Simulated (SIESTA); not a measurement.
A run of SIESTA 5.4.2 is set up as follows.

The input In2SbAs.fdf:

```
SystemName                      In2SbAs
SystemLabel                     In2SbAs
NumberOfSpecies                 3
NumberOfAtoms                   4
%block ChemicalSpeciesLabel
  1  51 Sb
  2  49 In
  3  33 As
%endblock ChemicalSpeciesLabel

LatticeConstant                 1.0 Ang
%block LatticeVectors
     2.2698330372     1.3104887151     7.4013705548
    -2.2698330372     1.3104887151     7.4013705548
     0.0000000000    -2.6209774301     7.4013705548
%endblock LatticeVectors
AtomicCoordinatesFormat         Fractional
%block AtomicCoordinatesAndAtomicSpecies
     0.6338670000     0.6241280000     0.6114400000  1  Sb
     0.4970990000     0.4945770000     0.4911050000  2  In
     0.0001550000    -0.0055940000     0.0180320000  2  In
     0.1223830000     0.1269860000     0.1243810000  3  As
%endblock AtomicCoordinatesAndAtomicSpecies

%block kgrid.MonkhorstPack
    7   0   0  0.0
    0   7   0  0.0
    0   0   7  0.0
%endblock kgrid.MonkhorstPack
XC.Functional                   GGA
XC.Authors                      PBEsol
PAO.BasisSize                   DZP
PAO.EnergyShift                 0.003 Ry
Mesh.Cutoff                     500 Ry
OccupationFunction              FD
ElectronicTemperature           0.05 eV
MaxSCFIterations                120
SCF.MustConverge                false
SCF.Mixer.Method                Pulay
SCF.Mixer.Weight                0.25
SCF.Mixer.History               8
SCF.DM.Tolerance                5.0e-05
SCF.H.Tolerance                 1.0e-03 eV
WriteForces                     true
Charge.Mulliken                 end
%block PAO.Basis
  Sb 4
  n=5 0 2
    5.972 0.000
  n=5 1 2
    7.842 0.000
  n=4 2 2
    3.490 0.000
  n=5 2 1
    7.842
  In 4
  n=5 0 2
    6.955 0.000
  n=5 1 2
    9.500 0.000
  n=4 2 2
    4.114 0.000
  n=5 2 1
    9.500
  As 4
  n=4 0 2
    5.501 0.000
  n=4 1 2
    7.312 0.000
  n=3 2 2
    2.890 0.000
  n=4 2 1
    7.312
%endblock PAO.Basis
```

Potentials or basis: PseudoDojo 0.4 standard (PBEsol files), DZP (energy shift 0.003 Ry; two zetas on semicore shells).

Launch:

```console
$ siesta < In2SbAs.fdf > In2SbAs.out 2>&1
```

(1) Predict the band gap on the k mesh.

(2) Predict the largest force.

## Answers

(1) 0.10 eV, direct.

(2) 0.717 eV/Å.

Caveat: spin-orbit coupling is left out, which moves the levels of the heavy elements; an odd mesh through Γ misses points on the zone boundary, where band edges often lie; the basis of atomic orbitals isn't converged, which shifts pressures, moduli and gaps.

Cost: the PBEsol single point behind this (4 atoms in its input) took 4.6 min on one thread of Arm Neoverse V1. The host was shared, so the time is rough.
